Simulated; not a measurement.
The system is In3Pd2.

```
In Pd
1.0
     4.56122    0.00000    0.00000
    -2.28061    3.95013    0.00000
     0.00000    0.00000    5.56368
In Pd
3 2
Direct
  0.66667 0.33333 0.35512
  0.33333 0.66667 0.64488
  0.00000 0.00000 0.00000
  0.66667 0.33333 0.84998
  0.33333 0.66667 0.15002
```

The cell comes from a database or a generator and needn't be the stable form of this composition.

```yaml
Program: an electronic-structure code
Task: single point
Functional: PBE
Potentials_or_basis: built-in PAW
Cutoff: "420 eV (not typed: the program's choice for these potentials)"
k_mesh: 7 × 7 × 5
Occupations: fermi-dirac, width 0.05 eV
Spin: no spin polarisation
```

On this cell: pressure 2.9 GPa; largest force 0.021 eV/Å; band gap on the k mesh none (metal or under the smearing width).

The same run follows on a disturbed copy (atoms moved at random, drawn with an rms of 0.05 Å):

```xyz
5
Lattice="4.5612 0.0000 0.0000 -2.2806 3.9501 0.0000 0.0000 0.0000 5.5637" Properties=species:S:1:pos:R:3 pbc="T T T"
In    2.2819    1.3571    1.9583
In    0.0197    2.6815    3.5894
In    0.0207    0.0037    0.0262
Pd    2.2744    1.3788    4.7235
Pd    0.0213    2.6500    0.8417
```

What changes?

The energy (extrapolated to zero smearing) moves by +2.8 meV/atom; pressure 3.1 GPa; largest force 0.354 eV/Å; band gap on the k mesh none (metal or under the smearing width).

Forces in eV/Å, atoms in the order of the input:
```
In   0.092 -0.083  0.180
In  -0.077 -0.012  0.002
In  -0.091  0.333 -0.078
Pd   0.132 -0.240 -0.074
Pd  -0.056  0.002 -0.030
```

Stress tensor (GPa, compression positive):
```
 3.39 -0.11 -0.01
-0.11  3.53  0.13
-0.01  0.13  2.26
```

Time and hardware: of two timed runs behind this (PBE single point; inputs of 5 atoms), the shorter took 4.1 s of wall time and the longer 27 s, on 2 threads of Arm Neoverse V1. Launch command: `dft run input.yaml --threads 2 --pin off --max-ram 5120MiB --backend cpu --events-out ev --progress --plain --runs-dir out`. The hosts were shared, and the program was a development build.
